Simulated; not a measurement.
The system is GaP.

```
Ga P
1.0
     3.84172    0.00000    0.00000
    -1.92086    3.32703    0.00000
     0.00000    0.00000    6.33293
Ga P
2 2
Direct
  0.33333 0.66667 0.00005
  0.66667 0.33333 0.50005
  0.33333 0.66667 0.37395
  0.66667 0.33333 0.87395
```

Measurements of this composition are mostly on another form, of space group No. 216.

- Program: an electronic-structure code
- Task: relaxation of cell and atoms
- Functional: LDA
- Potentials or basis: built-in PAW
- Cutoff: 420 eV (not typed: the program's choice for these potentials)
- k mesh: 8 × 8 × 4
- Occupations: fermi-dirac, width 0.05 eV
- Spin: no spin polarisation

At the start: volume 20.24 Å³/atom.

Question: Where does the relaxation end?

Answer: It ends after 5 steps and the volume is 19.58 Å³/atom (-3.3 %); space group P6_3mc (No. 186, to 0.05 Å).

Step by step:
```
step  energy change (eV)  largest force (eV/Å)  volume (Å³)
   1              0.0000                0.0080        80.94
   2             -0.0221                0.0008        79.04
   3             -0.0242                0.0008        78.26
   4             -0.0242                0.0028        78.31
   5             -0.0236                0.0028        78.31
```

Final structure:
```yaml
crystal:
  lattice:
    - [3.79918, 0.00000, 0.00000]
    - [-1.89959, 3.29019, 0.00000]
    - [0.00000, 0.00000, 6.26460]
  atoms:
    - { symbol: Ga, position: [0.33333, 0.66667, 0.00008] }
    - { symbol: Ga, position: [0.66667, 0.33333, 0.50008] }
    - { symbol: P, position: [0.33333, 0.66667, 0.37392] }
    - { symbol: P, position: [0.66667, 0.33333, 0.87392] }
```

Caveat: the plane-wave basis is chosen anew once the cell has moved, so the energies of steps on either side of that aren't comparable; the PAW data sets come from PBE, with cores solved anew for the run's functional, which leaves a small shift of forces and pressure.

Time and hardware: the LDA cell relaxation behind this (4 atoms in its input) took 11 s (wall time) on 2 threads of Arm Neoverse V2, with a peak memory of 0.3 GiB. Launch command: `dft run input.yaml --threads 2 --pin off --max-ram 5120MiB --backend cpu --events-out ev --progress --plain --runs-dir out`. The host was shared with other jobs. The program was a development build.
